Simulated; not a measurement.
**Cs$_{2}$AgBiBr$_{6}$: the gap against volume**

Cs$_{2}$AgBiBr$_{6}$, Fm-3m, a = 11.187 Å. The structure is a COD entry; whether it is the stable form wasn't checked. The program: PBEsol, PAW, 420 eV, Γ-centred 4×4×4 mesh on 10 atoms, Gaussian smearing 0.02 eV; no spin polarisation. Shape and atoms are relaxed at each volume; x = ln(V/V0) with V0 = 35.005 Å³/atom. The gap is read at the mesh points alone.

| x | gap y (eV) |
| --- | --- |
| -0.1278 | 0.861 |
| -0.0943 | 0.926 |
| -0.0619 | 0.985 |
| -0.0305 | 1.041 |
| 0.0000 | 1.095 |
| 0.0296 | ? |
| 0.0583 | 1.195 |
| 0.0953 | 1.260 |

Question: Fit a straight line to the other rows, give the volume deformation potential of the gap and its pressure coefficient, and predict the missing gap. B0 = 26.5 GPa.

Answer: Means x = -0.02299, y = 1.0519; Σ(Δx)² = 0.03877, ΣΔxΔy = 0.06891; the slope is their ratio. y = 1.093 + 1.777 x. The slope is the deformation potential a = dE_g/d ln V = 1.78 eV, and dE_g/dP = −a/B0 = -67.1 meV/GPa. At x = 0.0296 the fit asked for gives 1.146 eV. The run gave 1.147 eV, so the fit is 0.001 eV too low, within the rms miss on the fitted rows (0.003 eV).

Spin-orbit coupling is left out, which matters for the bands of heavy elements.

Wall times with 10 atoms in the input, where recorded: PBEsol relaxation (7 runs), 14 to 23 s each; PBEsol cell relaxation, 32 s. They ran on 2 threads of Arm Neoverse V2 or Intel Xeon Platinum 8259CL (Skylake/Cascade Lake). The times give a sense of scale, and aren't a controlled comparison. The hosts were shared, so the times are rough. The program was a development build.
